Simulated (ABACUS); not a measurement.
# TiS2 (P-3m1) in ABACUS: further runs

One crystal, TiS2, is run at these levels: PBE; tasks: equation of state.

Everything below comes from runs of ABACUS 3.10.1. Logs are shortened: lines on timing, memory, paths and dates and some standing lists are left out, and cuts for length are marked.

## 1. The structure

It takes space group P-3m1 (No. 164, trigonal). Conventional cell: a = 3.412 Å, b = 3.412 Å, c = 5.695 Å, α = 90.00°, β = 90.00°, γ = 120.00°. Around Ti (site symmetry -3m) lie 6 S at 2.43 Å. S (site symmetry 3m) has 3 Ti at 2.43 Å as nearest neighbours.

## 2. Equation of state, PBE, 17.99 Å³/atom (volume scaled by 0.94)

INPUT

```
INPUT_PARAMETERS
suffix              TiS2
calculation         scf
basis_type          lcao
pseudo_dir          ./
orbital_dir         ./
symmetry            1
dft_functional      pbe
ecutwfc             100
pseudo_rcut         10
nspin               1
nbands              16
ks_solver           genelpa
smearing_method     fd
smearing_sigma      0.00367493
scf_thr             1e-07
scf_nmax            100
mixing_type         broyden
mixing_beta         0.7
cal_force           1
cal_stress          1
out_mul             1
```

STRU

```
ATOMIC_SPECIES
Ti 47.8670 Ti.upf
S 32.0600 S.upf

NUMERICAL_ORBITAL
Ti_confined-atom_7au_3s2p2d1f.orb
S_confined-atom_7au_2s2p1d.orb

LATTICE_CONSTANT
1.8897261246

LATTICE_VECTORS
3.3423478029 0.0000000000 0.0000000000
-1.6711739015 2.8945581056 0.0000000000
0.0000000000 0.0000000000 5.5787428891

ATOMIC_POSITIONS
Direct

Ti
0.0
1
0.0000000000 0.0000000000 0.0000000000 1 1 1

S
0.0
2
0.6666666667 0.3333333333 0.7500000000 1 1 1
0.3333333333 0.6666666667 0.2500000000 1 1 1
```

KPT

```
K_POINTS
0
Gamma
9 9 5 0 0 0
```

Potentials or basis: PseudoDojo NC SR 0.4.1 PBE standard, DZP LCAO (the cutoffs set its grid).

Started as:

```bash
$ OMP_NUM_THREADS=1 mpirun -np 4 abacus > log
```

running log:

```text
ABACUS v3.10.1

               Atomic-orbital Based Ab-initio Computation at UStc

 ------------------------------------------------------------------------------------

 READING GENERAL INFORMATION
                           global_out_dir = OUT.TiS2/
                           global_in_card = INPUT
                               pseudo_dir = ./
                              orbital_dir = ./
                                    DSIZE = 4
                                    GSIZE = 1

 READING UNITCELL INFORMATION
                                    ntype = 2
                  lattice constant (Bohr) = 1.88973
              lattice constant (Angstrom) = 1

 READING ATOM TYPE 1
                               atom label = Ti
                      L=0, number of zeta = 3
                      L=1, number of zeta = 2
                      L=2, number of zeta = 2
                      L=3, number of zeta = 1
             number of atom for this type = 1

 READING ATOM TYPE 2
                               atom label = S
                      L=0, number of zeta = 2
                      L=1, number of zeta = 2
                      L=2, number of zeta = 1
             number of atom for this type = 2

                        TOTAL ATOM NUMBER = 3
DIRECT COORDINATES
    atom                   x                   y                   z     mag                  vx                  vy                  vz
taud_Ti1            0.0000000000        0.0000000000        0.0000000000  0.0000        0.0000000000        0.0000000000        0.0000000000
taud_S1            0.6666666667        0.3333333333        0.7500000000  0.0000        0.0000000000        0.0000000000        0.0000000000
taud_S2            0.3333333333        0.6666666667        0.2500000000  0.0000        0.0000000000        0.0000000000        0.0000000000

                          Volume (Bohr^3) = 364.223
                             Volume (A^3) = 53.9722

 Lattice vectors: (Cartesian coordinate: in unit of a_0)
             +3.34235                  +0                  +0
             -1.67117            +2.89456                  +0
                   +0                  +0            +5.57874
 Reciprocal vectors: (Cartesian coordinate: in unit of 2 pi/a_0)
            +0.299191           +0.172738                  -0
                   -0           +0.345476                  -0
                   +0                  -0           +0.179252
 The esolver type has been set to : ksdft_lcao

                PAO radial cut off (Bohr) = 10

 Read in pseudopotential file is Ti.upf
                     pseudopotential type = NC
          exchange-correlation functional = PBE
                 nonlocal core correction = 1
                        valence electrons = 12
                                     lmax = 2
                           number of zeta = 4
                     number of projectors = 6
                           L of projector = 0
[... 5 lines left out ...]
                PAO radial cut off (Bohr) = 10

 Read in pseudopotential file is S.upf
                     pseudopotential type = NC
          exchange-correlation functional = PBE
                 nonlocal core correction = 1
                        valence electrons = 6
                                     lmax = 2
                           number of zeta = 2
                     number of projectors = 6
                           L of projector = 0
                           L of projector = 0
                           L of projector = 1
                           L of projector = 1
                           L of projector = 2
                           L of projector = 2
     initial pseudo atomic orbital number = 18

 SETUP THE ELECTRONS NUMBER
            electron number of element Ti = 12
      total electron number of element Ti = 12
             electron number of element S = 6
       total electron number of element S = 12
            AUTOSET number of electrons:  = 24
                           occupied bands = 12
                                   NLOCAL = 52
                                   NBANDS = 16
                                   NBANDS = 16
                                   NLOCAL = 52

%%%%%%%%%%%%%%%%%%%%%%%%%%%%%%%%%%%%%%%%%%%%%%%%%%%%%%%%%%%%%%%%%%%%%%%%%%%%%%%%%%%%%%%%%%%%%%%%%%%%%%%%%%
 Warning: the number of valence electrons in pseudopotential > 4 for Ti: [Ar] 3d2 4s2
 Pseudopotentials with additional electrons can yield (more) accurate outcomes, but may be less efficient.
 If you're confident that your chosen pseudopotential is appropriate, you can safely ignore this warning.
%%%%%%%%%%%%%%%%%%%%%%%%%%%%%%%%%%%%%%%%%%%%%%%%%%%%%%%%%%%%%%%%%%%%%%%%%%%%%%%%%%%%%%%%%%%%%%%%%%%%%%%%%%

 SETUP THE PLANE WAVE BASIS
 energy cutoff for charge/potential (unit:Ry) = 400
            fft grid for charge/potential = [ 45, 45, 72 ]
                        fft grid division = [ 5, 5, 3 ]
[... 67 lines left out ...]

           k-point number in this process = 50
       minimum distributed K point number = 50
[... stars of the k points ...]

[... K-POINTS CARTESIAN COORDINATES: 50 rows ...]

[... K-POINTS DIRECT COORDINATES: 50 rows ...]

 SETUP PLANE WAVES FOR WAVE FUNCTIONS
     energy cutoff for wavefunc (unit:Ry) = 100
              fft grid for wave functions = [ 45, 45, 72 ]
                    number of plane waves = 7981
                         number of sticks = 313

 PARALLEL PW FOR WAVE FUNCTIONS
     PROC   COLUMNS(POT)             PW
        1             78           1994
        2             78           1994
        3             79           2001
        4             78           1992
 --------------- sum -------------------
        4            313           7981

 SET NONLOCAL PSEUDOPOTENTIAL PROJECTORS
 SET NONLOCAL PSEUDOPOTENTIAL PROJECTORS
 max number of nonlocal projetors among all species is 6

 -------------------------------------------
 SELF-CONSISTENT
 -------------------------------------------

 SETUP SEARCHING RADIUS FOR PROGRAM TO SEARCH ADJACENT ATOMS
                  longest orb rcut (Bohr) = 7
   longest nonlocal projector rcut (Bohr) = 1.7
                     search radius (Bohr) = 17.4
              searching radius is (Bohr)) = 17.4
         searching radius unit is (Bohr)) = 1.89
                         PeriodicBoundary = 1
                        Radius(unit:lat0) = 9.21
                                   glayer = [ 5, 5, 3 ]
                             glayer_minus = [ 4, 4, 2 ]

Find the coordinate range of the input atom(unit:lat0).
                                  min_tau = [ -20.1, -11.6, -11.2 ]
                                  max_tau = [ 21.7, 13.5, 15.3 ]
                                BoxNumber = [ 9, 9, 5 ]

 SETUP EXTENDED REAL SPACE GRID FOR GRID INTEGRATION
                          real space grid = [ 45, 45, 72 ]
                 big cell numbers in grid = [ 9, 9, 24 ]
             meshcell numbers in big cell = [ 5, 5, 3 ]
                        extended fft grid = [ 12, 12, 16 ]
                dimension of extened grid = [ 34, 34, 57 ]
                            UnitCellTotal = 75
              Atom number in sub-FFT-grid = 3
    Local orbitals number in sub-FFT-grid = 52
                                ParaV.nnr = 21804
                                 init_chg = atomic

 LCAO ALGORITHM --------------- ION=   1  ELEC=   1--------------------------------

 Density error is 0.0874764071324
----------------------------------------------------------
     Energy           Rydberg                 eV
----------------------------------------------------------
 E_KohnSham     -163.0311031303      -2218.1519537976
 E_Harris       -165.1712151417      -2247.2696715112
 E_Fermi        0.6306131249         8.5799317329
----------------------------------------------------------
[... 102 lines left out ...]
 Density error is 7.82080032782e-08
----------------------------------------------------------
     Energy           Rydberg                 eV
----------------------------------------------------------
 E_KohnSham     -163.1197247450      -2219.3577127242
 E_KS(sigma->0) -163.1195289674      -2219.3550490331
 E_Harris       -163.1197269415      -2219.3577426089
 E_band         -14.3493940921       -195.2335224995
 E_one_elec     -74.7055232703       -1016.4207885479
 E_Hartree      46.0626658707        626.7147209114
 E_xc           -30.2517693052       -411.5964371326
 E_Ewald        -104.2247064850      -1418.0498805729
 E_entropy(-TS) -0.0003915552        -0.0053273822
 E_descf        0.0000000000         0.0000000000
 E_exx          0.0000000000         0.0000000000
 E_Fermi        0.6403377536         8.7122420929
----------------------------------------------------------

 charge density convergence is achieved
 final etot is -2219.3577127 eV
 EFERMI = 8.7122420929 eV

 STATE ENERGY(eV) AND OCCUPATIONS    NSPIN == 1
 1/50 kpoint (Cartesian) = 0.0000 0.0000 0.0000 (1527 pws)
       1       -48.7822     0.00493827
       2       -25.0511     0.00493827
       3       -24.9927     0.00493827
       4       -24.9927     0.00493827
       5       -5.43340     0.00493827
       6       -3.53870     0.00493827
[... 8 lines left out ...]
      15        9.65562    3.15871e-11
      16        12.4260    2.73017e-35
[... 76 lines left out ...]
       3       -25.0409      0.0296296
       4       -25.0069      0.0296296
       5       -4.97265      0.0296296
       6       -3.45723      0.0296296
[... 8 lines left out ...]
      15        10.3093    3.98216e-16
      16        12.0757    1.80924e-31

[... levels at 44 further k points ...]

 correction force for each atom along direction 1 is 1.09981e-14
 correction force for each atom along direction 2 is -3.71231e-15
 correction force for each atom along direction 3 is -1.65319e-14
------------------------------------------------------------------------------------------
 TOTAL-FORCE (eV/Angstrom)
------------------------------------------------------------------------------------------
                       Ti1         0.0000000000         0.0000000000         0.0000000000
                        S1         0.0000000000         0.0000000000        -0.7470150372
                        S2         0.0000000000         0.0000000000         0.7470150372
------------------------------------------------------------------------------------------

----------------------------------------------------------------
 TOTAL-STRESS (KBAR)
----------------------------------------------------------------
        82.2973882349         0.0000000014         0.0000000000
         0.0000000014        82.2973882346         0.0000000000
         0.0000000000         0.0000000000        92.1257586542
----------------------------------------------------------------
 TOTAL-PRESSURE: 85.573512 KBAR

 --------------------------------------------
 !FINAL_ETOT_IS -2219.3577127242283495 eV
 --------------------------------------------
```

It took 4.9 s on 4 MPI ranks of INTEL XEON PLATINUM 8581C at 2.30GHz (Emerald Rapids), shared host; peak memory 0.44 GiB.

What came out:

```
Free energy            : -2219.3577 eV
Pressure               : 8.6 GPa
Largest force          : 0.747 eV/Å
Band gap on the k mesh : none (metal or under the smearing width)
Mulliken charges       : Ti +0.71; S -0.36 e
```

Caveat: the atomic orbitals were generated for these runs and aren't a published set; Mulliken charges move with the basis; the basis of atomic orbitals isn't converged, which shifts pressures, moduli and gaps.

## 3. Equation of state, PBE, 18.37 Å³/atom (volume scaled by 0.96)

INPUT is that of step 2.

STRU: that of step 2 with these lines changed.

```diff
@@ -12,5 +12,5 @@
 LATTICE_VECTORS
-3.3423478029 0.0000000000 0.0000000000
--1.6711739015 2.8945581056 0.0000000000
-0.0000000000 0.0000000000 5.5787428891
+3.3658862390 0.0000000000 0.0000000000
+-1.6829431195 2.9149429893 0.0000000000
+0.0000000000 0.0000000000 5.6180311053
```

KPT is that of step 2.

Potentials or basis: PseudoDojo NC SR 0.4.1 PBE standard, DZP LCAO (the cutoffs set its grid).

Started as:

```bash
$ OMP_NUM_THREADS=1 mpirun -np 4 abacus > log
```

Wall time 5.1 s (4 MPI ranks of INTEL XEON PLATINUM 8581C at 2.30GHz (Emerald Rapids), shared host); peak memory 0.44 GiB.

The run converged. Its results:

| Quantity | Value |
| --- | --- |
| Free energy | -2219.4096 eV |
| Pressure | 6.0 GPa |
| Largest force | 0.477 eV/Å |
| Band gap on the k mesh | none (metal or under the smearing width) |
| Mulliken charges | Ti +0.72; S -0.36 e |

Caveat: the atomic orbitals were generated for these runs and aren't a published set; Mulliken charges move with the basis; the basis of atomic orbitals isn't converged, which shifts pressures, moduli and gaps.

## 4. Equation of state, PBE, 18.76 Å³/atom (volume scaled by 0.98)

INPUT is that of step 3.

STRU: that of step 3 with these lines changed.

```diff
@@ -12,5 +12,5 @@
 LATTICE_VECTORS
-3.3658862390 0.0000000000 0.0000000000
--1.6829431195 2.9149429893 0.0000000000
-0.0000000000 0.0000000000 5.6180311053
+3.3890999812 0.0000000000 0.0000000000
+-1.6945499906 2.9350466796 0.0000000000
+0.0000000000 0.0000000000 5.6567773718
```

KPT is that of step 3.

Started as:

```bash
$ OMP_NUM_THREADS=1 mpirun -np 4 abacus > log
```

Run time: 5 s. Hardware: 4 MPI ranks of INTEL XEON PLATINUM 8581C at 2.30GHz (Emerald Rapids), shared host; peak memory 0.44 GiB.

It converged, with:

| Quantity | Value |
| --- | --- |
| Free energy | -2219.4437 eV |
| Pressure | 3.6 GPa |
| Largest force | 0.227 eV/Å |
| Band gap on the k mesh | none (metal or under the smearing width) |
| Mulliken charges | Ti +0.73; S -0.37 e |

Caveat: the atomic orbitals were generated for these runs and aren't a published set; Mulliken charges move with the basis; the basis of atomic orbitals isn't converged, which shifts pressures, moduli and gaps.

## 5. Equation of state, PBE, 19.14 Å³/atom

INPUT is that of step 4.

STRU: that of step 4 with these lines changed.

```diff
@@ -12,5 +12,5 @@
 LATTICE_VECTORS
-3.3890999812 0.0000000000 0.0000000000
--1.6945499906 2.9350466796 0.0000000000
-0.0000000000 0.0000000000 5.6567773718
+3.4120000000 0.0000000000 0.0000000000
+-1.7060000000 2.9548786777 0.0000000000
+0.0000000000 0.0000000000 5.6950000000
```

KPT is that of step 4.

Started as:

```bash
$ OMP_NUM_THREADS=1 mpirun -np 4 abacus > log
```

It took 5 s on 4 MPI ranks of INTEL XEON PLATINUM 8581C at 2.30GHz (Emerald Rapids), shared host; peak memory 0.44 GiB.

Results (log left out):

| Quantity | Value |
| --- | --- |
| Free energy | -2219.4619 eV |
| Pressure | 1.5 GPa |
| Largest force | 0.006 eV/Å |
| Band gap on the k mesh | none (metal or under the smearing width) |
| Mulliken charges | Ti +0.74; S -0.37 e |

Caveat: the atomic orbitals were generated for these runs and aren't a published set; Mulliken charges move with the basis; the basis of atomic orbitals isn't converged, which shifts pressures, moduli and gaps.

## 6. Equation of state, PBE, 19.52 Å³/atom (volume scaled by 1.02)

INPUT is that of step 5.

STRU: that of step 5 with these lines changed.

```diff
@@ -12,5 +12,5 @@
 LATTICE_VECTORS
-3.4120000000 0.0000000000 0.0000000000
--1.7060000000 2.9548786777 0.0000000000
-0.0000000000 0.0000000000 5.6950000000
+3.4345966850 0.0000000000 0.0000000000
+-1.7172983425 2.9744479810 0.0000000000
+0.0000000000 0.0000000000 5.7327163309
```

KPT is that of step 5.

Potentials or basis: PseudoDojo NC SR 0.4.1 PBE standard, DZP LCAO (the cutoffs set its grid).

Started as:

```bash
$ OMP_NUM_THREADS=1 mpirun -np 4 abacus > log
```

Wall time 5.1 s (4 MPI ranks of INTEL XEON PLATINUM 8581C at 2.30GHz (Emerald Rapids), shared host); peak memory 0.44 GiB.

It converged, with:

```yaml
Free_energy: -2219.4655 eV
Pressure: -0.5 GPa
Largest_force: 0.222 eV/Å
Band_gap_on_the_k_mesh: none (metal or under the smearing width)
Mulliken_charges: Ti +0.75; S -0.38 e
```

Caveat: the atomic orbitals were generated for these runs and aren't a published set; Mulliken charges move with the basis; this functional lacks dispersion, which binds the layers, so the pressure and a relaxed spacing across them are unreliable; the basis of atomic orbitals isn't converged, which shifts pressures, moduli and gaps.

## 7. Equation of state, PBE, 19.90 Å³/atom (volume scaled by 1.04)

INPUT is that of step 6.

STRU: that of step 6 with these lines changed.

```diff
@@ -12,5 +12,5 @@
 LATTICE_VECTORS
-3.4345966850 0.0000000000 0.0000000000
--1.7172983425 2.9744479810 0.0000000000
-0.0000000000 0.0000000000 5.7327163309
+3.4568998858 0.0000000000 0.0000000000
+-1.7284499429 2.9937631195 0.0000000000
+0.0000000000 0.0000000000 5.7699428048
```

KPT is that of step 6.

Started as:

```bash
$ OMP_NUM_THREADS=1 mpirun -np 4 abacus > log
```

Wall time 5.2 s (4 MPI ranks of INTEL XEON PLATINUM 8581C at 2.30GHz (Emerald Rapids), shared host); peak memory 0.44 GiB.

The run converged. Its results:

```yaml
Free_energy: -2219.4558 eV
Pressure: -2.2 GPa
Largest_force: 0.422 eV/Å
Band_gap_on_the_k_mesh: none (metal or under the smearing width)
Mulliken_charges: Ti +0.76; S -0.38 e
```

Caveat: the atomic orbitals were generated for these runs and aren't a published set; Mulliken charges move with the basis; this functional lacks dispersion, which binds the layers, so the pressure and a relaxed spacing across them are unreliable; the basis of atomic orbitals isn't converged, which shifts pressures, moduli and gaps.

## 8. Equation of state, PBE, 20.29 Å³/atom (volume scaled by 1.06)

INPUT is that of step 7.

STRU: that of step 7 with these lines changed.

```diff
@@ -12,5 +12,5 @@
 LATTICE_VECTORS
-3.4568998858 0.0000000000 0.0000000000
--1.7284499429 2.9937631195 0.0000000000
-0.0000000000 0.0000000000 5.7699428048
+3.4789189501 0.0000000000 0.0000000000
+-1.7394594751 3.0128321885 0.0000000000
+0.0000000000 0.0000000000 5.8066950237
```

KPT is that of step 7.

Started as:

```bash
$ OMP_NUM_THREADS=1 mpirun -np 4 abacus > log
```

Run time: 4.9 s. Hardware: 4 MPI ranks of INTEL XEON PLATINUM 8581C at 2.30GHz (Emerald Rapids), shared host; peak memory 0.44 GiB.

It converged, with:

* Free energy: -2219.4343 eV
* Pressure: -3.8 GPa
* Largest force: 0.608 eV/Å
* Band gap on the k mesh: none (metal or under the smearing width)
* Mulliken charges: Ti +0.77; S -0.39 e

Caveat: the atomic orbitals were generated for these runs and aren't a published set; Mulliken charges move with the basis; this functional lacks dispersion, which binds the layers, so the pressure and a relaxed spacing across them are unreliable; the basis of atomic orbitals isn't converged, which shifts pressures, moduli and gaps.

## 9. Equation of state, PBE

Potentials or basis: PseudoDojo NC SR 0.4.1 PBE standard, DZP LCAO (the cutoffs set its grid).

This step only gathers the single runs of the series.

What came out:

| Item | Value |
| --- | --- |
| Equilibrium volume | 19.43 Å³/atom |
| Bulk modulus at fixed shape and positions | 96 GPa |
| Pressure derivative of the bulk modulus | 3.9 |

Energy against volume, from the lowest point:
```tsv
volume (Å³/atom)	energy (meV/atom)
17.991	35.92
18.374	18.63
18.756	7.24
19.139	1.19
19.522	0.00
19.905	3.21
20.287	10.39
```

Caveat: the atomic orbitals were generated for these runs and aren't a published set; the cell was scaled at fixed shape and fractional positions, which overstates the stiffness of a crystal with free parameters, most of all of layers and chains; the basis of atomic orbitals isn't converged, which shifts pressures, moduli and gaps.
